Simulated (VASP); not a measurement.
Write the native input for VASP 6.6.1 that does the following.

```
Task                   : single point
Functional             : PBEsol
Potentials or basis    : VASP PAW PBE potentials, release 64 (Ga_d, P)
Cutoff                 : 520 eV
k mesh                 : 9 × 9 × 4
Occupations            : gaussian, width 0.05 eV
Spin                   : no spin polarisation
Dipole correction      : no
Further INCAR settings : ALGO = Normal; EDIFF = 1e-07; NBANDS = 26
```

The structure of GaP lies in POSCAR:

```
GaP
1.0
    3.8328272911      0.0000000000      0.0000000000
   -1.9164136455      3.3193258024      0.0000000000
    0.0000000000      0.0000000000      6.3183073272
Ga P
2 2
Direct
    0.6666666667      0.3333333333      0.5000601198
    0.3333333333      0.6666666667      0.0000601198
    0.6666666667      0.3333333333      0.8850979319
    0.3333333333      0.6666666667      0.3850979319
```

Measurements of this composition are mostly on another form, of space group No. 216.

The cell isn't the ideal one: shift of P3 along [0 0 1], its symmetry partners moved alike: +0.070 Å in the relaxed cell; c/a of the conventional cell at fixed volume 1.6485.

The input as run:

INCAR

```
  ALGO = Normal
  EDIFF = 1E-7
  ENCUT = 520
  GGA = PS
  ISIF = 2
  ISMEAR = 0
  LASPH = True
  LCHARG = False
  LREAL = False
  LWAVE = False
  NBANDS = 26
  NELM = 100
  PREC = Accurate
  SIGMA = 0.05
```

KPOINTS

```
k-points
0
Gamma
  9 9 4
```

Potentials or basis: VASP PAW PBE potentials, release 64 (Ga_d, P).

Command:

```sh
$ cat potpaw_PBE.64/Ga_d/POTCAR potpaw_PBE.64/P/POTCAR > POTCAR
$ mpirun -np 1 vasp_std > vasp.out
```

It gave:

The pressure is 0.2 GPa. The largest force is 0.610 eV/Å and the band gap on the k mesh is 1.10 eV, direct.

Caveat: the PAW data sets were made with another functional, which shifts forces and pressure a little; an odd mesh through Γ misses points on the zone boundary, where band edges often lie.

Run time: 79 s on 1 thread of Intel(R) Xeon(R) Platinum 8488C (Sapphire Rapids), with other jobs on the host, peak memory 0.21 GiB.
